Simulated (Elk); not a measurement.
Files that Elk wrote for BAs, in atomic units. The calculation used DFT, PBE, all-electron APW+lo, Dirac cores, scalar-relativistic bands in Elk 11.2.3 with local patches.

```
CELL_PARAMETERS angstrom
0.00000 2.40963 2.40963
2.40963 0.00000 2.40963
2.40963 2.40963 0.00000
ATOMIC_POSITIONS crystal
B 0.75000 0.75000 0.75000
As 0.00000 0.00000 0.00000
```

The cell is the one relaxed in the Materials Project (mp-10044), not relaxed further here; entries there can be hypothetical.

The runs use a Γ-centred 9×9×9 k mesh, Fermi–Dirac smearing of 0.0272 eV, R·Kmax = 8 on the mean sphere radius, lmax = 10, no spin polarisation; no run of a second program bears this one out, and levels, gaps and moments can depend on Elk's basis and start.

LINENGY.OUT

```
Species : 1 (B), atom : 1
 APW functions :
  l = 0, energy derivative = 0 :   0.1500000000    
  l = 1, energy derivative = 0 :   0.1500000000    
  l = 2, energy derivative = 0 :   0.1500000000    
  l = 3, energy derivative = 0 :   0.1500000000    
  l = 4, energy derivative = 0 :   0.1500000000    
  l = 5, energy derivative = 0 :   0.1500000000    
  l = 6, energy derivative = 0 :   0.1500000000    
  l = 7, energy derivative = 0 :   0.1500000000    
  l = 8, energy derivative = 0 :   0.1500000000    
  l = 9, energy derivative = 0 :   0.1500000000    
  l = 10, energy derivative = 0 :   0.1500000000    
 local-orbital functions :
  l.o. = 1, l = 0, energy derivative = 0 :   0.1500000000    
  l.o. = 1, l = 0, energy derivative = 1 :   0.1500000000    
  l.o. = 2, l = 1, energy derivative = 0 :   0.1500000000    
  l.o. = 2, l = 1, energy derivative = 1 :   0.1500000000    
  l.o. = 3, l = 1, energy derivative = 0 :   0.1500000000    
  l.o. = 3, l = 1, energy derivative = 1 :   0.1500000000    
  l.o. = 3, l = 1, energy derivative = 2 :   0.1500000000    
Species : 2 (As), atom : 1
 APW functions :
  l = 0, energy derivative = 0 :   0.1500000000    
  l = 1, energy derivative = 0 :   0.1500000000    
  l = 2, energy derivative = 0 :   0.1500000000    
  l = 3, energy derivative = 0 :   0.1500000000    
  l = 4, energy derivative = 0 :   0.1500000000    
  l = 5, energy derivative = 0 :   0.1500000000    
  l = 6, energy derivative = 0 :   0.1500000000    
  l = 7, energy derivative = 0 :   0.1500000000    
  l = 8, energy derivative = 0 :   0.1500000000    
  l = 9, energy derivative = 0 :   0.1500000000    
  l = 10, energy derivative = 0 :   0.1500000000    
 local-orbital functions :
  l.o. = 1, l = 0, energy derivative = 0 :   0.1500000000    
  l.o. = 1, l = 0, energy derivative = 1 :   0.1500000000    
  l.o. = 2, l = 1, energy derivative = 0 :   0.1500000000    
  l.o. = 2, l = 1, energy derivative = 1 :   0.1500000000    
  l.o. = 3, l = 2, energy derivative = 0 :   0.1500000000    
  l.o. = 3, l = 2, energy derivative = 1 :   0.1500000000    
  l.o. = 4, l = 2, energy derivative = 0 :   0.1500000000    
  l.o. = 4, l = 2, energy derivative = 0 :   -1.028379107    
  l.o. = 5, l = 0, energy derivative = 0 :   0.1500000000    
  l.o. = 5, l = 0, energy derivative = 0 :   0.3562759176    
  l.o. = 6, l = 2, energy derivative = 0 :   0.1500000000    
  l.o. = 6, l = 2, energy derivative = 1 :   0.1500000000    
  l.o. = 6, l = 2, energy derivative = 2 :   0.1500000000
```

EVALCORE.OUT

```
Species :    1 (B), atom :    1
 n =  1, l =  0, k =  1 :   -6.103556092    
Species :    2 (As), atom :    1
 n =  1, l =  0, k =  1 :   -430.0825135    
 n =  2, l =  0, k =  1 :   -54.14732776    
 n =  2, l =  1, k =  1 :   -48.32571302    
 n =  2, l =  1, k =  2 :   -46.98205427    
 n =  3, l =  0, k =  1 :   -6.526273432    
 n =  3, l =  1, k =  1 :   -4.570754592    
 n =  3, l =  1, k =  2 :   -4.386242901
```

(1) The reference level, the valence-band top, lies at 0.28518 Ha. How far below it, in eV, is the 1s level of the first atom?

Results:

(1) 173.85 eV.

The Elk run behind this (2 atoms in its input) needed 75 s of wall time on one thread (processor not recorded). Launch command: `OMP_NUM_THREADS=1 elk`.
